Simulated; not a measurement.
# MnI2: the effect of functional

MnI2:

```
I Mn
1.0
     4.21474    0.00000    0.00000
    -2.10737    3.65007    0.00000
     0.00000    0.00000    6.90975
I Mn
2 1
Cartesian
  2.1074 1.2167 5.1823
  0.0000 2.4334 1.7274
  0.0000 0.0000 0.0000
```

The cell isn't the ideal one: volume scaled by 1.04.

Alike in all runs:

```yaml
Program: an electronic-structure code
Task: single point
Potentials_or_basis: built-in PAW
k_mesh: 7 × 7 × 4
Occupations: fermi-dirac, width 0.05 eV
Spin: collinear spin, ferromagnetic start
Starting_moments: "[0.0, 0.0, 4.0] μB"
```

```tsv
functional	cutoff	gap on the mesh (eV)	pressure (GPa)	largest force (eV/Å)
r2SCAN	500 eV (not typed: the program's choice for these potentials)	?	?	?
LDA	420 eV (not typed: the program's choice for these potentials)	1.01	-4.8	0.80
PBEsol	420 eV (not typed: the program's choice for these potentials)	1.24	-3.4	0.68
```

Task: What does the run with functional r2SCAN give?

Result: gap on the mesh 2.25 eV; pressure -1.7 GPa; largest force 0.52 eV/Å.

Caveats: odd divisions of the mesh miss points on the zone boundary, where band edges often lie, so the gap on the mesh can be too wide; spin-orbit coupling is left out, which moves the levels of the heavy elements; the cell's inner coordinates are idealised or old, which leaves forces on the atoms; the PAW data sets come from PBE, with cores solved anew for the run's functional, which leaves a small shift of forces and pressure; the magnetic or orbital state may not be the lowest (some runs); this functional lacks dispersion, which binds the layers, so the pressure and a relaxed spacing across them are unreliable (some runs).

A k mesh can miss the band edges.

Runs at the PBE level aren't shown here.

Wall time of the runs with 3 atoms in the input: PBEsol single point, 9.5 s; LDA single point, 11 s; r2SCAN single point, 24 s. They ran on 2 threads of Intel Xeon at 2.7 GHz. Launch command: `dft run input.yaml --threads 2 --pin off --max-ram 5632MiB --backend cpu --events-out ev --progress --plain --runs-dir out`. This isn't a like-for-like benchmark. The hosts were shared, and the program was a development build.
